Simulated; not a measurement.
# O (C2/m): further runs

The runs below take O through single point, equation of state, with LDA.

All numbers are computed with an electronic-structure code; they aren't measurements. Logs are shortened: lines on timing, memory, paths and dates and some standing lists are left out, and cuts for length are marked.

### Step 1. The structure

It takes space group C2/m (No. 12, monoclinic). Conventional cell: a = 5.703 Å, b = 3.325 Å, c = 4.363 Å, α = 90.00°, β = 123.29°, γ = 90.00°. Around O (site symmetry m) lie 1 O at 1.22 Å.

### Step 2. Single point, LDA, 16.25 Å³/atom (volume scaled by 0.94)

Input file input.yaml:

```yaml
crystal:
  lattice:
    - [2.7931946254, -1.6284795617, 0.0]
    - [2.7931946254, 1.6284795617, 0.0]
    - [-2.3456105162, 0.0, 3.5725996965]
  atoms:
    - { symbol: O, position: [0.97454617, 0.97454617, 0.84442598] }
    - { symbol: O, position: [0.02545383, 0.02545383, 0.15557402] }
kpoints:
  mp_grid: { grid: [10, 10, 7] }
scf:
  occupations: { method: fermi_dirac, width: 0.05 }
hamiltonian:
  xc: lda
  pseudopotentials: { kind: all_electron, lapw: { basis_error: 0.001 } }
output:
  forces: true
  stress: true
  eigenvalues: true
```

Potentials or basis: all-electron LAPW, scalar-relativistic.

Run with:

```console
$ dft run input.yaml --threads 1 --pin off --max-ram 3072MiB --backend cpu --events-out ev --progress --plain --runs-dir out
```

Standard output:

```text
Warning: RAYON_NUM_THREADS=1 ignored (pool sized by the plan → 1); use --threads N
LAPW: plane waves up to 15.435 Å⁻¹, error target 1.0e-3 eV per atom; small_component_spin mean_spin; O in spheres of 0.599 Å, 8 of its electrons in bands, Dirac shells [] (how accurate: hamiltonian.pseudopotentials.lapw.basis_error, Limitations)
Engine: dft, aarch64-unknown-linux-gnu
Pseudopotentials: kind: all_electron
Pseudopotential: O, LAPW, valence charge 8, lapw/all_electron/scalar/gaussian/O, Koelling and Harmon's equation, gaussian nucleus
Functional definition: SPW92
  exchange = slater_x
  correlation = pw_c
Crystal: 2 atoms, lattice volume = 32.501 Å³
Basis set: ecut = 907.6863851087745 eV, 1995 PW (Γ), FFT grids on a1, a2, a1+a3, exchange–correlation at level 2
Bands: 12, of which v1, the nominal top of the filled ones, is band 8 counted from 1 (7 counted from 0)
Symmetry: 4 space group operations
Space group: C2/m (ITA 12), of the structure as read, at distance tolerance 3.2e-5 Å
k-points: 196 of 700
Non-local potential: O, projectors of the file, none
Initial density: superposition of atomic densities (chi_scale 0.1, normalization cell)
Initial wavefunctions: plane waves of lowest kinetic energy (no species holds an atomic orbital)
Functional: x = slater, c = lda
iter 1 solved again at ethr=2.54e-3 eV; its pass at ethr=1.00e-1 eV (dr2=4.07e-1 eV) is discarded
SCF iter   1: F=—  HF=-4066.426224 eV  |F-HF|=—  |Δ(HF+E_count)|=         —  Δρ=4.87e-2  dr2=4.04e-1  ethr=2.54e-3  ⟨swp⟩=2.1  Hψ=15028  notcnv=0
preconditioner: auto → LDOS  [metal: Δε(μ)=0.004 eV  Ē_g=15.171 eV  σ=0.050 eV  W_gap=0.02  n_scr=8 (ndim 8)  ℏωp=20.6 eV  f_vac=0.243  D(μ)=5.57/eV (n_scr^D=96)  β→1.0]
SCF iter   2: F=—  HF=-4066.229783 eV  |F-HF|=—  |Δ(HF+E_count)|=   1.96e-1  Δρ=3.54e-2  dr2=1.09e-1  ethr=2.53e-3  ⟨swp⟩=3.0  Hψ=7826  notcnv=0
SCF iter   3: F=—  HF=-4066.194782 eV  |F-HF|=—  |Δ(HF+E_count)|=   3.50e-2  Δρ=1.77e-2  dr2=1.59e-2  ethr=6.84e-4  ⟨swp⟩=3.0  Hψ=7567  notcnv=0
SCF iter   4: F=—  HF=-4066.195396 eV  |F-HF|=—  |Δ(HF+E_count)|=         —  Δρ=5.28e-3  dr2=3.74e-3  ethr=9.95e-5  ⟨swp⟩=3.0  Hψ=6137  notcnv=0
the basis was enlarged: its passes take 46.2 KiB over the memory plan, 1 of 1 planned eigensolver slots
SCF iter   5: F=—  HF=-4066.194525 eV  |F-HF|=—  |Δ(HF+E_count)|=   8.71e-4  Δρ=3.19e-3  dr2=9.17e-4  ethr=2.34e-5  ⟨swp⟩=3.0  Hψ=5615  notcnv=0
iter 6 solved again at ethr=5.69e-7 eV; its pass at ethr=5.73e-6 eV (dr2=9.11e-5 eV) is discarded
SCF iter   6: F=—  HF=-4066.194404 eV  |F-HF|=—  |Δ(HF+E_count)|=   1.21e-4  Δρ=5.88e-4  dr2=8.89e-5  ethr=5.69e-7  ⟨swp⟩=2.0  Hψ=10391  notcnv=0
SCF iter   7: F=—  HF=-4066.194388 eV  |F-HF|=—  |Δ(HF+E_count)|=   1.57e-5  Δρ=1.21e-4  dr2=4.46e-6  ethr=5.55e-7  ⟨swp⟩=3.0  Hψ=6468  notcnv=0
SCF iter   8: F=—  HF=-4066.194387 eV  |F-HF|=—  |Δ(HF+E_count)|=   9.02e-7  Δρ=1.64e-5  dr2=1.01e-7  ethr=2.79e-8  ⟨swp⟩=3.0  Hψ=6647  notcnv=0
SCF iter   9: F=-4066.194387 eV  HF=-4066.194387 eV  |F-HF|=5.41e-9  |Δ(HF+E_count)|=   2.84e-8  Δρ=2.73e-6  dr2=1.71e-9  ethr=6.32e-10  ⟨swp⟩=3.0  Hψ=6472  notcnv=0
SCF 1 converged in 9 iterations: F = -4066.194387 eV  dr2 = 1.71e-9
SCF converged after 9 iterations
Free energy (F): -4066.194387 eV
Harris-Foulkes:  -4066.194387 eV  (|F-HF|=5.41e-9)
Internal energy: -4066.149044 eV  (E = F + TS)
E sigma→0 (E₀):  -4066.171716 eV
Entropy (-TS):   -0.045343 eV (-22.671 meV/atom)
Fermi energy:    -0.203551 eV
--- Per-component energies (eV) ---
  E_band       = -2148.677874
  E_kinetic    = 4050.443631
  E_xc         = -431.986060
  E_electrostatic = -7684.606615  (all electrons and nuclei)
  E_smearing   = -0.045343  (= −TS)
  E_closure    = 0.000000  (closes the sum)
  E_atoms      = -4055.928987  (free atoms, spherical and without spin; not in F)
  Σ components = -4066.194387   (vs F -4066.194387, Δ=0.00e0)
  Basis errors (estimates in eV, not in F): energy 5.5e-4 per atom: plane waves 5.3e-4 (3.5e-4 summed), levels above the bands 1.1e-108, relativity 2.3e-8, radial functions 1.6e-5, core shells 0.0e0; eigenvalues (radial functions only) 1.9e-6; not estimated: angular momenta, meshes, grids; target (lapw.basis_error) 1.0e-3; muffin-tin radii O 0.599 Å
--- Forces (eV/Å), atoms counted from 1 ---
  atom   1  O      0.02435674     0.00000000    -0.53027234
  atom   2  O     -0.02435674    -0.00000000     0.53027234
  max |Σ_I F_I| component: 0.00e0 eV/Å
--- Stress (GPa, compression-positive) ---
       -1.706311       0.000000      -0.108224
        0.000000      -6.034763      -0.000000
       -0.108224      -0.000000      -1.900140
  P = ⅓ Tr σ = -3.2137 GPa (-32.137 kbar)
--- Band table (eV; the first three rows and the last of 196) ---
  k-point 0: bands = ["-505.2929", "-505.2904", "-27.1331", "-13.6315", "-8.4355", "-6.8596", "-6.8172", "-0.3145", "0.0150", "6.2053", "11.0674", "13.7552"]
  k-point 1: bands = ["-505.2929", "-505.2904", "-27.1257", "-13.7527", "-8.2362", "-6.8750", "-6.8337", "-0.2681", "0.0444", "6.2030", "10.7805", "12.2587"]
  k-point 2: bands = ["-505.2929", "-505.2904", "-27.1092", "-14.0015", "-7.7978", "-6.9091", "-6.8779", "-0.1617", "0.1098", "6.2855", "9.2769", "12.0121"]
  k-point 195: bands = ["-505.2929", "-505.2904", "-26.9940", "-13.7943", "-7.9296", "-7.6044", "-7.1183", "-0.5596", "-0.1152", "8.0665", "10.1365", "11.8145"]
```

Wall time 95 s (1 thread of Arm Neoverse V2, shared host); peak memory 1.9 GiB.

Results:

| Quantity | Value |
| --- | --- |
| Free energy | -4066.1944 eV |
| Pressure | -3.2 GPa |
| Largest force | 0.531 eV/Å |
| Band gap on the k mesh | none (metal or under the smearing width) |

Caveat: spin is off for a triplet molecule.

### Step 3. Single point, LDA, 16.60 Å³/atom (volume scaled by 0.96)

input.yaml: that of step 2 with these lines changed.

```diff
@@ -2,5 +2,5 @@
   lattice:
-    - [2.7931946254, -1.6284795617, 0.0]
-    - [2.7931946254, 1.6284795617, 0.0]
-    - [-2.3456105162, 0.0, 3.5725996965]
+    - [2.8128656582, -1.6399481055, 0.0]
+    - [2.8128656582, 1.6399481055, 0.0]
+    - [-2.3621294444, 0.0, 3.5977596782]
   atoms:
```

Potentials or basis: all-electron LAPW, scalar-relativistic.

Run with:

```console
$ dft run input.yaml --threads 1 --pin off --max-ram 3072MiB --backend cpu --events-out ev --progress --plain --runs-dir out
```

Run time: 96 s. Hardware: 1 thread of Arm Neoverse V2, shared host; peak memory 1.9 GiB.

Results (log left out):

```yaml
Free_energy: -4066.1781 eV
Pressure: -4.3 GPa
Largest_force: 0.216 eV/Å
Band_gap_on_the_k_mesh: none (metal or under the smearing width)
```

Caveat: spin is off for a triplet molecule.

### Step 4. Single point, LDA, 16.94 Å³/atom (volume scaled by 0.98)

input.yaml: that of step 3 with these lines changed.

```diff
@@ -2,5 +2,5 @@
   lattice:
-    - [2.8128656582, -1.6399481055, 0.0]
-    - [2.8128656582, 1.6399481055, 0.0]
-    - [-2.3621294444, 0.0, 3.5977596782]
+    - [2.8322653448, -1.6512584499, 0.0]
+    - [2.8322653448, 1.6512584499, 0.0]
+    - [-2.3784205071, 0.0, 3.622572598]
   atoms:
```

Run with:

```console
$ dft run input.yaml --threads 1 --pin off --max-ram 3072MiB --backend cpu --events-out ev --progress --plain --runs-dir out
```

It took 96 s on 1 thread of Arm Neoverse V2, shared host; peak memory 1.9 GiB.

Results (log left out):

- Free energy: -4066.1573 eV
- Pressure: -5.3 GPa
- Largest force: 0.749 eV/Å
- Band gap on the k mesh: none (metal or under the smearing width)

Caveat: spin is off for a triplet molecule.

### Step 5. Single point, LDA, 17.29 Å³/atom

input.yaml: that of step 4 with these lines changed.

```diff
@@ -2,5 +2,5 @@
   lattice:
-    - [2.8322653448, -1.6512584499, 0.0]
-    - [2.8322653448, 1.6512584499, 0.0]
-    - [-2.3784205071, 0.0, 3.622572598]
+    - [2.8514028533, -1.66241594, 0.0]
+    - [2.8514028533, 1.66241594, 0.0]
+    - [-2.3944914034, 0.0, 3.6470501824]
   atoms:
```

Run with:

```console
$ dft run input.yaml --threads 1 --pin off --max-ram 3072MiB --backend cpu --events-out ev --progress --plain --runs-dir out
```

Wall time 95 s (1 thread of Arm Neoverse V2, shared host); peak memory 1.9 GiB.

Results (log left out):

```
Free energy            : -4066.1324 eV
Pressure               : -6.2 GPa
Largest force          : 1.295 eV/Å
Band gap on the k mesh : none (metal or under the smearing width)
```

Caveat: spin is off for a triplet molecule; forces of over 1 eV/Å show positions far from the minimum, so gaps and moduli don't describe the material at rest.

### Step 6. Single point, LDA, 17.63 Å³/atom (volume scaled by 1.02)

input.yaml: that of step 5 with these lines changed.

```diff
@@ -2,5 +2,5 @@
   lattice:
-    - [2.8514028533, -1.66241594, 0.0]
-    - [2.8514028533, 1.66241594, 0.0]
-    - [-2.3944914034, 0.0, 3.6470501824]
+    - [2.8702868662, -1.6734256379, 0.0]
+    - [2.8702868662, 1.6734256379, 0.0]
+    - [-2.4103494245, 0.0, 3.6712035365]
   atoms:
```

Potentials or basis: all-electron LAPW, scalar-relativistic.

Run with:

```console
$ dft run input.yaml --threads 1 --pin off --max-ram 3072MiB --backend cpu --events-out ev --progress --plain --runs-dir out
```

Wall time 93 s (1 thread of Arm Neoverse V2, shared host); peak memory 2 GiB.

The run converged. Its results:

```yaml
Free_energy: -4066.1039 eV
Pressure: -7.0 GPa
Largest_force: 1.807 eV/Å
Band_gap_on_the_k_mesh: none (metal or under the smearing width)
```

Caveat: spin is off for a triplet molecule; forces of over 1 eV/Å show positions far from the minimum, so gaps and moduli don't describe the material at rest.

### Step 7. Single point, LDA, 17.98 Å³/atom (volume scaled by 1.04)

input.yaml: that of step 6 with these lines changed.

```diff
@@ -2,5 +2,5 @@
   lattice:
-    - [2.8702868662, -1.6734256379, 0.0]
-    - [2.8702868662, 1.6734256379, 0.0]
-    - [-2.4103494245, 0.0, 3.6712035365]
+    - [2.8889256149, -1.6842923427, 0.0]
+    - [2.8889256149, 1.6842923427, 0.0]
+    - [-2.4260014827, 0.0, 3.6950431885]
   atoms:
```

Run with:

```console
$ dft run input.yaml --threads 1 --pin off --max-ram 3072MiB --backend cpu --events-out ev --progress --plain --runs-dir out
```

Wall time 93 s (1 thread of Arm Neoverse V2, shared host); peak memory 2 GiB.

It converged, with:

```
Free energy            : -4066.0723 eV
Pressure               : -7.7 GPa
Largest force          : 2.286 eV/Å
Band gap on the k mesh : none (metal or under the smearing width)
```

Caveat: spin is off for a triplet molecule; forces of over 1 eV/Å show positions far from the minimum, so gaps and moduli don't describe the material at rest.

### Step 8. Single point, LDA, 18.33 Å³/atom (volume scaled by 1.06)

input.yaml: that of step 7 with these lines changed.

```diff
@@ -2,5 +2,5 @@
   lattice:
-    - [2.8889256149, -1.6842923427, 0.0]
-    - [2.8889256149, 1.6842923427, 0.0]
-    - [-2.4260014827, 0.0, 3.6950431885]
+    - [2.9073269111, -1.6950206086, 0.0]
+    - [2.9073269111, 1.6950206086, 0.0]
+    - [-2.4414541381, 0.0, 3.71857913]
   atoms:
```

Run with:

```console
$ dft run input.yaml --threads 1 --pin off --max-ram 3072MiB --backend cpu --events-out ev --progress --plain --runs-dir out
```

Run time: 91 s. Hardware: 1 thread of Arm Neoverse V2, shared host; peak memory 2 GiB.

The run converged. Its results:

```yaml
Free_energy: -4066.0377 eV
Pressure: -8.3 GPa
Largest_force: 2.733 eV/Å
Band_gap_on_the_k_mesh: none (metal or under the smearing width)
```

Caveat: spin is off for a triplet molecule; forces of over 1 eV/Å show positions far from the minimum, so gaps and moduli don't describe the material at rest.

### Step 9. Equation of state, LDA

Potentials or basis: all-electron LAPW, scalar-relativistic.

This step only gathers the single runs of the series.

Results:

```yaml
Equilibrium_volume: "15.43 Å³/atom (rough: see the caveat)"
Bulk_modulus_at_fixed_shape_and_positions: 69 GPa (rough)
```

Energy against volume, from the lowest point:
```tsv
volume (Å³/atom)	energy (meV/atom)
16.251	0.00
16.596	8.15
16.942	18.56
17.288	30.99
17.634	45.23
17.979	61.06
18.325	78.33
```

Caveat: spin is off for a triplet molecule; the minimum lies near or beyond the end of the volumes run; the cell was scaled at fixed shape and fractional positions, which overstates the stiffness of a crystal with free parameters, most of all of layers and chains.
